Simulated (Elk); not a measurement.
# CaS (Oldhamite) under changes of volume

One of the cells (23.439 Å³/atom); the others are scaled copies at fixed shape and fractional positions:

```
Ca S
1.0
     0.00000    2.86183    2.86183
     2.86183    0.00000    2.86183
     2.86183    2.86183    0.00000
Ca S
1 1
Direct
  0.00000 0.00000 0.00000
  0.50000 0.50000 0.50000
```

```yaml
Program: Elk 11.2.3 (patched build)
Functional: PBEsol
Potentials_or_basis: APW+lo converged
rgkmax: 10
k_mesh: 8 × 8 × 8
Occupations: fermi-dirac, width 0.05 eV
Spin: no spin polarisation
```

```csv
volume (Å³/atom),energy over the lowest point (meV/atom),gap on the mesh (eV)
21.600,4.74,2.07
22.060,0.43,2.12
22.519,0.00,2.18
23.439,9.28,2.27
23.898,?,?
24.358,29.89,2.35
```

Question: What does the run at 23.898 Å³/atom give?

Answer: Energy over the lowest point 18.31 meV/atom; gap on the mesh 2.31 eV.

Worked out: A Birch-Murnaghan fit of order 3 (a polynomial in V^(-2/3)) to the other rows has its minimum at 22.34 Å³/atom with B0 = V·E''(V) = 62 GPa and B' = 4.1. It gives 18.30 meV/atom at 23.898 Å³/atom, against the run's 18.31. A straight line through the other rows of the gap, of slope 2.34 eV per unit of ln V, gives 2.31 eV, against the run's 2.31.

Energies are extrapolated to zero smearing.

A mesh can miss the band edges.

Run times: 6 timed runs behind this (PBEsol equation of state; inputs of 2 atoms) needed 28 to 33 s of wall time each (median 33 s), on 4 threads of Arm Neoverse V1. Launch command: `OMP_NUM_THREADS=4 elk`. The hosts were shared, so the times are rough.
